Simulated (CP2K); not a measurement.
Runs of CP2K 2026.2 on HfN. It takes space group Fm-3m (No. 225, cubic). Conventional cell: a = 4.512 Å, b = 4.512 Å, c = 4.512 Å, α = 90.00°, β = 90.00°, γ = 90.00°. Around Hf (site symmetry m-3m) lie 6 N at 2.26 Å. Around N (site symmetry m-3m) lie 6 Hf at 2.26 Å. 

| level | potentials or basis | smearing | EPS_DEFAULT | NGRIDS | points a segment of the path (NPOINTS) | bands added on the path | CUTOFF of the grids | gap on the mesh (eV) | pressure (GPa) |
| --- | --- | --- | --- | --- | --- | --- | --- | --- | --- |
| TB-mBJ | POTENTIAL_UZH Hf GTH-PBE-q12, N GTH-PBE-q5; TZVP-MOLOPT-PBE-GTH basis | fermi-dirac 0.01 eV | 1.0E-10 | 4 | 10 | 4 | 675 Ry | none | - |
| r2SCAN | POTENTIAL_UZH Hf GTH-SCAN-q12, N GTH-SCAN-q5; TZVP-MOLOPT-SCAN-GTH basis | fermi-dirac 0.1 eV | 1.0E-9 | 4 | 6 | 2 | 675 Ry | none | -4.8 |
| LDA | GTH_POTENTIALS Hf GTH-PADE-q12, N GTH-PADE-q5; TZVP-MOLOPT-PBE-GTH basis | fermi-dirac 0.0259 eV | 1.0E-9 | 4 | 10 | 6 | 450 Ry | none | -61.3 |
| PBEsol | POTENTIAL_UZH Hf GTH-PBE-q12, N GTH-PBE-q5; TZVP-MOLOPT-PBE-GTH basis | fermi-dirac 0.0259 eV | 1.0E-9 | 5 | 6 | 2 | 450 Ry | none | (a) |

Alike in all rows: task band structure; no spin polarisation; cell as given; k mesh 10 × 10 × 10.

Task: Fill in the values left out.

Result: (a) -4.3.

Caveats: spin-orbit coupling is left out, which moves the levels of the heavy elements; the basis of atomic orbitals isn't converged, which shifts pressures, moduli and gaps; the potentials were made for another functional, which shifts forces and pressure (some runs); this is a model potential without an energy functional, so only levels have meaning (some runs); the pressure on the cell as given is tens of GPa (some runs).

A k mesh can miss the band edges, and the runs leave out spin-orbit coupling on Hf.

A gap of «none» marks a metal or a gap under the smearing width.

Runs at the PBE level aren't shown here.

Wall-clock times with 2 atoms in the input: LDA band structure, 55 s; PBEsol band structure, 56 s; r2SCAN band structure, 94 s; TB-mBJ band structure, 4.4 min. They ran on 2 threads of Arm Neoverse V2. Launch command: `OMP_NUM_THREADS=2 cp2k.psmp -i hfn_bands.inp -o hfn_bands.out`. This isn't a like-for-like benchmark. The hosts were shared with other jobs.
